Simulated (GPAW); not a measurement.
# Al (Fm-3m) in GPAW: further runs

One crystal, Al, is run at these levels: PBE; tasks: single point, relaxation of cell and atoms.

Program: GPAW 26.7.0. These are calculated values, not measurements. Logs are shortened: lines on timing, memory, paths and dates and some standing lists are left out, and cuts for length are marked. The log counts tension as positive stress, the text compression.

**1. The crystal as given**

Symmetry: Fm-3m, No. 225, cubic system. The conventional cell has a = 4.050 Å, b = 4.050 Å, c = 4.050 Å, α = 90.00°, β = 90.00°, γ = 90.00°. Al (site symmetry m-3m) is surrounded by 12 Al at 2.86 Å.

**2. Single point, PBE**

Input file run.py:

```python
from ase.dft.bandgap import bandgap
from ase.io import read, write
from ase.units import GPa
from gpaw import GPAW, PW

atoms = read('Al.cif')

calc = GPAW(mode=PW(400),
            xc='PBE',
            kpts={'size': (5, 5, 5), 'gamma': True},
            occupations={'name': 'fermi-dirac', 'width': 0.05},
            nbands=16,
            convergence={'density': 1e-05, 'energy': 1e-05},
            maxiter=80,
            txt='gpaw.txt')
atoms.calc = calc
energy = atoms.get_potential_energy()
forces = atoms.get_forces()
stress = atoms.get_stress()
calc.write('gs.gpw')
write('result.traj', atoms)
print(f'Energy: {energy:.6f} eV')
print('Forces (eV/A):')
print(forces.round(4))
print('Stress (GPa):', (stress / GPa).round(3))
print('Fermi level:', round(calc.get_fermi_level(), 4), 'eV')
print(f'Gap: {bandgap(calc)[0]:.4f} eV, direct: {bandgap(calc, direct=True)[0]:.4f} eV')
```

Input file Al.cif:

```cif
data_Al
_cell_length_a 4.04961000
_cell_length_b 4.04961000
_cell_length_c 4.04961000
_cell_angle_alpha 90.00000000
_cell_angle_beta 90.00000000
_cell_angle_gamma 90.00000000
_space_group_name_H-M_alt 'Fm-3m'
_space_group_name_Hall '-F 4 2 3'
_space_group_IT_number 225
loop_
_space_group_symop_operation_xyz
'x,y,z'
'-x,-y,-z'
'-y,x,z'
'y,-x,-z'
'-x,-y,z'
'x,y,-z'
'y,-x,z'
'-y,x,-z'
'x,-y,-z'
'-x,y,z'
'-y,-x,-z'
'y,x,z'
'-x,y,-z'
'x,-y,z'
'y,x,-z'
'-y,-x,z'
'z,x,y'
'-z,-x,-y'
'z,-y,x'
'-z,y,-x'
'z,-x,-y'
'-z,x,y'
'z,y,-x'
'-z,-y,x'
'-z,x,-y'
'z,-x,y'
'-z,-y,-x'
'z,y,x'
'-z,-x,y'
'z,x,-y'
'-z,y,x'
'z,-y,-x'
'y,z,x'
'-y,-z,-x'
'x,z,-y'
'-x,-z,y'
'-y,z,-x'
'y,-z,x'
'-x,z,y'
'x,-z,-y'
'-y,-z,x'
'y,z,-x'
'-x,-z,-y'
'x,z,y'
'y,-z,-x'
'-y,z,x'
'x,-z,y'
'-x,z,-y'
'x,y+1/2,z+1/2'
'-x,-y+1/2,-z+1/2'
'-y,x+1/2,z+1/2'
[... 62 lines left out ...]
'-z+1/2,-x,-y+1/2'
'z+1/2,-y,x+1/2'
'-z+1/2,y,-x+1/2'
'z+1/2,-x,-y+1/2'
'-z+1/2,x,y+1/2'
'z+1/2,y,-x+1/2'
'-z+1/2,-y,x+1/2'
'-z+1/2,x,-y+1/2'
'z+1/2,-x,y+1/2'
'-z+1/2,-y,-x+1/2'
'z+1/2,y,x+1/2'
'-z+1/2,-x,y+1/2'
'z+1/2,x,-y+1/2'
'-z+1/2,y,x+1/2'
'z+1/2,-y,-x+1/2'
'y+1/2,z,x+1/2'
'-y+1/2,-z,-x+1/2'
'x+1/2,z,-y+1/2'
'-x+1/2,-z,y+1/2'
'-y+1/2,z,-x+1/2'
'y+1/2,-z,x+1/2'
'-x+1/2,z,y+1/2'
'x+1/2,-z,-y+1/2'
'-y+1/2,-z,x+1/2'
'y+1/2,z,-x+1/2'
'-x+1/2,-z,-y+1/2'
'x+1/2,z,y+1/2'
'y+1/2,-z,-x+1/2'
'-y+1/2,z,x+1/2'
'x+1/2,-z,y+1/2'
'-x+1/2,z,-y+1/2'
'x+1/2,y+1/2,z'
'-x+1/2,-y+1/2,-z'
'-y+1/2,x+1/2,z'
'y+1/2,-x+1/2,-z'
'-x+1/2,-y+1/2,z'
'x+1/2,y+1/2,-z'
'y+1/2,-x+1/2,z'
'-y+1/2,x+1/2,-z'
'x+1/2,-y+1/2,-z'
'-x+1/2,y+1/2,z'
'-y+1/2,-x+1/2,-z'
'y+1/2,x+1/2,z'
'-x+1/2,y+1/2,-z'
'x+1/2,-y+1/2,z'
'y+1/2,x+1/2,-z'
'-y+1/2,-x+1/2,z'
'z+1/2,x+1/2,y'
'-z+1/2,-x+1/2,-y'
'z+1/2,-y+1/2,x'
'-z+1/2,y+1/2,-x'
'z+1/2,-x+1/2,-y'
'-z+1/2,x+1/2,y'
'z+1/2,y+1/2,-x'
'-z+1/2,-y+1/2,x'
'-z+1/2,x+1/2,-y'
'z+1/2,-x+1/2,y'
'-z+1/2,-y+1/2,-x'
'z+1/2,y+1/2,x'
'-z+1/2,-x+1/2,y'
'z+1/2,x+1/2,-y'
'-z+1/2,y+1/2,x'
'z+1/2,-y+1/2,-x'
'y+1/2,z+1/2,x'
'-y+1/2,-z+1/2,-x'
'x+1/2,z+1/2,-y'
'-x+1/2,-z+1/2,y'
'-y+1/2,z+1/2,-x'
'y+1/2,-z+1/2,x'
'-x+1/2,z+1/2,y'
'x+1/2,-z+1/2,-y'
'-y+1/2,-z+1/2,x'
'y+1/2,z+1/2,-x'
'-x+1/2,-z+1/2,-y'
'x+1/2,z+1/2,y'
'y+1/2,-z+1/2,-x'
'-y+1/2,z+1/2,x'
'x+1/2,-z+1/2,y'
'-x+1/2,z+1/2,-y'
loop_
_atom_site_label
_atom_site_type_symbol
_atom_site_symmetry_multiplicity
_atom_site_Wyckoff_symbol
_atom_site_fract_x
_atom_site_fract_y
_atom_site_fract_z
_atom_site_occupancy
Al1 Al 4 a 0.0000000000 0.0000000000 0.0000000000 1
```

Potentials or basis: GPAW PAW data sets (gpaw-data 1.2.1), pw.

Command:

```console
$ OMP_NUM_THREADS=1 python run.py
```

gpaw.txt:

```text
__  _  _
 | _ |_)|_||  |
 |__||  | ||/\| - 26.7.0

Input parameters:
  mode=PW(ecut=400.0),
  convergence={'density': 1e-05, 'energy': 1e-05},
  kpts=MonkhorstPack(size=(5, 5, 5), gamma=True),
  maxiter=80,
  nbands=16,
  occupations=Occupations(name='fermi-dirac', width=0.05),
  xc=XC(name='PBE')

Diagonalizing LCAO Hamiltonian
Converting LCAO to pw mode
   .---------.
  /|         |
 * |         |
 | |         |
 |Al         |
 | .--Al-----.
 |/    Al   /
 Al--------*

Atoms  # Å, Bohr magnetons
|   | symbol |        x |        y |        z |    initial magnetic moments |
|---|--------|----------|----------|----------|-----------------------------|
| 0 |     Al | 0.000000 | 0.000000 | 0.000000 | ( 0.0000,  0.0000,  0.0000) |
| 1 |     Al | 0.000000 | 2.024805 | 2.024805 | ( 0.0000,  0.0000,  0.0000) |
| 2 |     Al | 2.024805 | 0.000000 | 2.024805 | ( 0.0000,  0.0000,  0.0000) |
| 3 |     Al | 2.024805 | 2.024805 | 0.000000 | ( 0.0000,  0.0000,  0.0000) |

Unit cell  # Å
| periodic |        x |        y |        z |  lengths |    angles |
|----------|----------|----------|----------|----------|-----------|
|      yes | 4.049610 | 0.000000 | 0.000000 | 4.049610 | 90.000000 |
|      yes | 0.000000 | 4.049610 | 0.000000 | 4.049610 | 90.000000 |
|      yes | 0.000000 | 0.000000 | 4.049610 | 4.049610 | 90.000000 |

Number of symmetries: 48
Symmetry operations  # r_c * U_cc + t_c -> r_c
|    | kind |            matrix            |
|----|------|------------------------------|
|  0 |  E   |  1, 0, 0,  0, 1, 0,  0, 0, 1 |
|  1 |  σ   |  1, 0, 0,  0, 1, 0,  0, 0,-1 |
|  2 |  σ   |  1, 0, 0,  0, 0, 1,  0, 1, 0 |
|  3 |  C4  |  1, 0, 0,  0, 0, 1,  0,-1, 0 |
|  4 |  C4  |  1, 0, 0,  0, 0,-1,  0, 1, 0 |
|  5 |  σ   |  1, 0, 0,  0, 0,-1,  0,-1, 0 |
|  6 |  σ   |  1, 0, 0,  0,-1, 0,  0, 0, 1 |
|  7 |  C2  |  1, 0, 0,  0,-1, 0,  0, 0,-1 |
|  8 |  σ   |  0, 1, 0,  1, 0, 0,  0, 0, 1 |
|  9 |  C2  |  0, 1, 0,  1, 0, 0,  0, 0,-1 |
| 10 |  C3  |  0, 1, 0,  0, 0, 1,  1, 0, 0 |
| 11 |  S6  |  0, 1, 0,  0, 0, 1, -1, 0, 0 |
| 12 |  S6  |  0, 1, 0,  0, 0,-1,  1, 0, 0 |
| 13 |  C3  |  0, 1, 0,  0, 0,-1, -1, 0, 0 |
| 14 |  C4  |  0, 1, 0, -1, 0, 0,  0, 0, 1 |
| 15 |  S4  |  0, 1, 0, -1, 0, 0,  0, 0,-1 |
| 16 |  C3  |  0, 0, 1,  1, 0, 0,  0, 1, 0 |
| 17 |  S6  |  0, 0, 1,  1, 0, 0,  0,-1, 0 |
| 18 |  σ   |  0, 0, 1,  0, 1, 0,  1, 0, 0 |
| 19 |  C4  |  0, 0, 1,  0, 1, 0, -1, 0, 0 |
| 20 |  C2  |  0, 0, 1,  0,-1, 0,  1, 0, 0 |
| 21 |  S4  |  0, 0, 1,  0,-1, 0, -1, 0, 0 |
| 22 |  S6  |  0, 0, 1, -1, 0, 0,  0, 1, 0 |
| 23 |  C3  |  0, 0, 1, -1, 0, 0,  0,-1, 0 |
| 24 |  S6  |  0, 0,-1,  1, 0, 0,  0, 1, 0 |
| 25 |  C3  |  0, 0,-1,  1, 0, 0,  0,-1, 0 |
| 26 |  C4  |  0, 0,-1,  0, 1, 0,  1, 0, 0 |
| 27 |  σ   |  0, 0,-1,  0, 1, 0, -1, 0, 0 |
| 28 |  S4  |  0, 0,-1,  0,-1, 0,  1, 0, 0 |
| 29 |  C2  |  0, 0,-1,  0,-1, 0, -1, 0, 0 |
| 30 |  C3  |  0, 0,-1, -1, 0, 0,  0, 1, 0 |
| 31 |  S6  |  0, 0,-1, -1, 0, 0,  0,-1, 0 |
| 32 |  C4  |  0,-1, 0,  1, 0, 0,  0, 0, 1 |
| 33 |  S4  |  0,-1, 0,  1, 0, 0,  0, 0,-1 |
| 34 |  S6  |  0,-1, 0,  0, 0, 1,  1, 0, 0 |
| 35 |  C3  |  0,-1, 0,  0, 0, 1, -1, 0, 0 |
| 36 |  C3  |  0,-1, 0,  0, 0,-1,  1, 0, 0 |
| 37 |  S6  |  0,-1, 0,  0, 0,-1, -1, 0, 0 |
| 38 |  σ   |  0,-1, 0, -1, 0, 0,  0, 0, 1 |
| 39 |  C2  |  0,-1, 0, -1, 0, 0,  0, 0,-1 |
| 40 |  σ   | -1, 0, 0,  0, 1, 0,  0, 0, 1 |
| 41 |  C2  | -1, 0, 0,  0, 1, 0,  0, 0,-1 |
| 42 |  C2  | -1, 0, 0,  0, 0, 1,  0, 1, 0 |
| 43 |  S4  | -1, 0, 0,  0, 0, 1,  0,-1, 0 |
| 44 |  S4  | -1, 0, 0,  0, 0,-1,  0, 1, 0 |
| 45 |  C2  | -1, 0, 0,  0, 0,-1,  0,-1, 0 |
| 46 |  C2  | -1, 0, 0,  0,-1, 0,  0, 0, 1 |
| 47 |  i   | -1, 0, 0,  0,-1, 0,  0, 0,-1 |

BZ-sampling:
  Number of BZ points: 125
  Number of IBZ points: 10

  Monkhorst-Pack size: [5, 5, 5]
  Monkhorst-Pack shift: [0, 0, 0]

K-points  # in reciprocal-cell coordinates
|   |                                coordinates |     weight |
|---|--------------------------------------------|------------|
| 0 | (  0.00000000,   0.00000000,   0.00000000) | 0.00800000 |
| 1 | (  0.20000000,   0.00000000,   0.00000000) | 0.04800000 |
| 2 | (  0.20000000,   0.20000000,   0.00000000) | 0.09600000 |
| 3 | (  0.20000000,   0.20000000,   0.20000000) | 0.06400000 |
| 4 | (  0.40000000,   0.00000000,   0.00000000) | 0.04800000 |
| 5 | (  0.40000000,   0.20000000,   0.00000000) | 0.19200000 |
| 6 | (  0.40000000,   0.20000000,   0.20000000) | 0.19200000 |
| 7 | (  0.40000000,   0.40000000,   0.00000000) | 0.09600000 |
| 8 | (  0.40000000,   0.40000000,   0.20000000) | 0.19200000 |
| 9 | (  0.40000000,   0.40000000,   0.40000000) | 0.06400000 |

Plane wave coefficients: 1217
Cutoff: 400.0 eV

Spin-components: 1 (collinear spins)
Bands:           16
Projectors:      20
Spin-degeneracy: 2
Datatype:        complex128

Density:
  Valence electrons: 12.0
  Components: 1
  Grid points: [20 20 20]
  Charge: 0.0  # |e|

Potential:
  Grid points: [20 20 20]

species:
  Al:
    name:    Aluminium
    Z:       13.0
    valence: 3
    core:    10
    charge:  0.0  # [|e|]
    compensation charges:
      type: gauss
      rc: 0.34  # [Å]
      lmax: 2
    cutoffs:
      filter: 1.91  # [Å]
      core: 2.36  # [Å]
    projectors
    | kind |    occ | energy [eV] | rcut [Å] |
    |------|--------|-------------|----------|
    |   3s |  2.000 |      -7.753 |    1.085 |
    |   3p |  1.000 |      -2.712 |    1.085 |
    |    s |        |      19.459 |    1.085 |
    |    p |        |      24.499 |    1.085 |
    |    d |        |       0.000 |    1.085 |

    Using partial waves for Al as LCAO basis

Reference energy: -26413.693060  # eV

eigensolver:
  PPCG
  Converge bands: occupied
  niter=2

density mixing:
  MSR1-Mixer
  Pratt-step length: 0.05
  Maximum mixing coefficient: 0.75
  Old densities: 10
  SVD Regularization: 0.005
  Good broyden scale: 1.0
  Trust region scale: 1.0
  Backstep threshold: 4.0
  History deletion threshold: 6.0
  Fourier metric: weight=20.0, sigma=0.015

occupation numbers:
  Fermi-Dirac:
    width: 0.0500  # eV

poisson solver:
  ecut: 3200.0  # eV

xc functional:
  name: PBE with 2 nearest neighbor stencil

convergence criteria:
- Maximum integral of absolute [dens]ity change: 1e-05 electrons / valence electron
- Maximum [total energy] change in last 3 cyles: 1e-05 eV / valence electron
- Maximum integral of absolute [eigenst]ate change: 4e-08 eV^2 / valence electron
maximum number of iterations: 80

SCF iterations
|iter     | |      energy | eigst |  dens |
|---------|-|-------------|-------|-------|
|iter:   1| |  -14.951804 | -0.23 |       |
|iter:   2| |  -14.953602 | -3.07 | -0.97 |
|iter:   3| |  -14.952365 | -3.36 | -0.99 |
|iter:   4| |  -14.953208 | -4.02 | -1.58 |
|iter:   5| |  -14.953213 | -5.78 | -2.93 |
|iter:   6| |  -14.953219c| -6.32 | -3.35 |
|iter:   7| |  -14.953218c| -8.02c| -4.50 |
|iter:   8| |  -14.953218c| -8.95c| -4.94 |
|iter:   9| |  -14.953218c| -9.76c| -5.58c|

Converged in 9 steps
Energy contributions relative to reference atoms: (reference = -26413.693060)

Energy contributions:
  Kinetic:          14.022455
  Coulomb:          -6.593087
  Zero:             -0.024493
  External:          0.000000
  Xc:              -22.346422
  Entropy:          -0.023343
  Spinorbit:         0.000000
  ----------------------------
  Free energy:     -14.964890
  Extrapolated:    -14.953218

dipole moment: (-13.896391, -13.896391, -13.896391)  # |e|*Ang

Fermi level: 7.226
Eigenvalues  # (at kpt = [0.000, 0.000, 0.000])
| band index |      eig [eV] | occ [0-2] |
|------------|---------------|-----------|
|          0 |        -3.995 |     2.000 |
|          1 |         4.189 |     2.000 |
|          2 |         4.189 |     2.000 |
|          3 |         4.189 |     2.000 |
|          4 |         5.500 |     2.000 |
|          5 |         5.500 |     2.000 |
[... 8 lines left out ...]
|         14 |        16.109 |     0.000 |
|         15 |        16.109 |     0.000 |

No gap
No difference between direct/indirect transitions

Forces  # eV/Ang
|       x |       y |       z |
|---------|---------|---------|
| 0.00000 | 0.00000 | 0.00000 |  # Al   0
| 0.00000 | 0.00000 | 0.00000 |  # Al   1
| 0.00000 | 0.00000 | 0.00000 |  # Al   2
| 0.00000 | 0.00000 | 0.00000 |  # Al   3

Stress tensor  # eV/Ang^3
|         x |         y |        z |
|-----------|-----------|----------|
|  0.002002 | -0.000000 | 0.000000 |
| -0.000000 |  0.002002 | 0.000000 |
|  0.000000 |  0.000000 | 0.002002 |

# Writing to gs.gpw (mode='')
```

Run time: 3.5 s. Hardware: 1 thread of Arm Neoverse V2, shared host; peak memory 0.13 GiB.

The run converged, but some of its settings lie outside the range that counts as converged, so its numbers aren't taken as properties of the crystal.

Results:

* Free energy: -14.9649 eV
* Pressure: -0.3 GPa
* Band gap on the k mesh: none (metal or under the smearing width)

Caveat: the cutoff is short for stress and forces, so pressures can be off by a GPa or more.

**3. Single point, PBE**

run.py, as its differences from that of step 2:

```diff
@@ -5,11 +5,11 @@
 
-atoms = read('Al.cif')
+atoms = read('POSCAR')
 
-calc = GPAW(mode=PW(400),
+calc = GPAW(mode=PW(600),
             xc='PBE',
-            kpts={'size': (5, 5, 5), 'gamma': True},
-            occupations={'name': 'fermi-dirac', 'width': 0.05},
-            nbands=16,
+            kpts={'size': (11, 11, 11), 'gamma': True},
+            occupations={'name': 'methfessel-paxton', 'order': 0, 'width': 0.011},
+            nbands=7,
             convergence={'density': 1e-05, 'energy': 1e-05},
-            maxiter=80,
+            maxiter=150,
             txt='gpaw.txt')
```

Input file POSCAR:

```
Al
1.0
    0.0000000000      2.0248050000      2.0248050000
    2.0248050000      0.0000000000      2.0248050000
    2.0248050000      2.0248050000      0.0000000000
Al
1
Direct
    0.0000000000      0.0000000000      0.0000000000
```

Potentials or basis: GPAW PAW data sets (gpaw-data 1.2.1), pw.

Command:

```console
$ OMP_NUM_THREADS=1 python run.py
```

Wall time 6.5 s (1 thread of Arm Neoverse V1, shared host); peak memory 0.13 GiB.

Results (log left out):

```
Free energy            : -3.7445 eV
Pressure               : -0.4 GPa
Band gap on the k mesh : none (metal or under the smearing width)
```

Levels at points of the mesh, in eV from the Fermi level:
| k point | band 1 | band 2 | band 3 | band 4 |
| --- | --- | --- | --- | --- |
| (0.00, 0.00, 0.00) | -11.12 | 12.57 | 12.57 | 12.57 |

**4. Relaxation of cell and atoms, PBE**

Input file run.py:

```python
from ase.filters import FrechetCellFilter
from ase.io import read, write
from ase.optimize import FIRE
from gpaw import GPAW, PW

atoms = read('Al.xyz')

calc = GPAW(mode=PW(600),
            xc='PBE',
            kpts={'size': (11, 11, 11), 'gamma': True},
            occupations={'name': 'fermi-dirac', 'width': 0.05},
            nbands=7,
            convergence={'density': 1e-05, 'forces': 0.0001},
            maxiter=150,
            txt='gpaw.txt')
atoms.calc = calc
opt = FIRE(FrechetCellFilter(atoms), trajectory='relax.traj', logfile='-')
done = opt.run(fmax=0.02, steps=100)
calc.write('gs.gpw')
write('result.traj', atoms)
print('Converged:', done)
print('Cell:', atoms.cell.cellpar().round(4))
print('Volume:', round(atoms.get_volume(), 4))
print(atoms.get_scaled_positions().round(5))
```

Input file Al.xyz:

```xyz
1
Lattice="0.0000000000 2.0248050000 2.0248050000 2.0248050000 0.0000000000 2.0248050000 2.0248050000 2.0248050000 0.0000000000" Properties=species:S:1:pos:R:3 pbc="T T T"
Al     0.0000000000      0.0000000000      0.0000000000
```

Command:

```console
$ OMP_NUM_THREADS=1 python run.py
```

Run time: 16 s. Hardware: 1 thread of Arm Neoverse V1, shared host; peak memory 0.14 GiB.

It converged, with:

```
Free energy                            : -3.7476 eV
Relaxed volume                         : 16.56 Å³/atom
Relaxed cell                           : a = 2.861 Å, b = 2.861 Å, c = 2.861 Å, α = 60.00°, β = 60.00°, γ = 60.00°
Space group after relaxing (to 0.05 Å) : Fm-3m (No. 225)
Energy gained by relaxing              : 0.1 meV/atom
Ionic steps                            : 3
Pressure after relaxing                : -0.1 GPa
Band gap on the k mesh                 : none (metal or under the smearing width)
```

Final structure:
```yaml
crystal:
  lattice:
    - [0.00000, 2.02305, 2.02305]
    - [2.02305, 0.00000, 2.02305]
    - [2.02305, 2.02305, 0.00000]
  atoms:
    - { symbol: Al, position: [0.00000, 0.00000, 0.00000] }
```

Levels at points of the mesh, in eV from the Fermi level:
| k point | band 1 | band 2 | band 3 | band 4 |
| --- | --- | --- | --- | --- |
| (0.00, 0.00, 0.00) | -11.12 | 12.60 | 12.60 | 12.60 |

Caveat: the real-space grid changes only in steps as the cell moves.

**5. Comparison with measurements**

Step 4. The cell as given is a measured one (16.60 Å³/atom); PBE puts the equilibrium volume -0.3 % from it, thermal expansion not counted.
